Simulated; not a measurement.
# Hf$_{2}$N: strain energy, fitted

Hf$_{2}$N, P4_2/mnm, a = 5.352 Å, c = 3.262 Å. The structure is a Materials Project entry; whether it is the stable form wasn't checked. The program: PBE, PAW, 420 eV, Γ-centred 8×8×12 mesh on 6 atoms, Gaussian smearing 0.10 eV; no spin polarisation. Series: equal strain along all axes, cell held, atoms relaxed; x is the strain in per cent. y is the free energy over the unstrained cell, V0 = 15.571 Å³/atom.

```
x (%) y (meV/atom)
 -3.0             ?
 -2.0         35.90
 -1.0          8.75
  0.0          0.00
  1.0          7.97
  2.0         31.13
  3.0         68.03
```

Fit y = c2 x² + c3 x³ to the other rows, turn c2 into a modulus, and predict the missing energy.

Least squares on the rows shown. y = 8.3988 x² − 0.28293 x³. In eV per unit strain² c2 is 83.99; the stiffness is B for this strain (E = 9/2 B V0 ε², shape held): 2 × 83.99 × 160.2 / (9 × 15.571) = 192 GPa. At x = -3.0 the fit asked for gives 83.23 meV/atom. The run gave 83.18 meV/atom, so the fit is 0.05 meV/atom too high, within the rms miss on the fitted rows (0.12 meV/atom).

Spin–orbit coupling is left out, which can shift energies with elements as heavy as these.

Wall-clock times with 6 atoms in the input, where recorded: PBE single point, 42 s on one thread of Arm Neoverse V1; PBE relaxation (6 runs), 62 s to 2.3 min each on one thread of Intel Xeon Platinum 8259CL (Skylake/Cascade Lake). The times give a sense of scale, and aren't a controlled comparison. The hosts were shared, and the program was a development build.
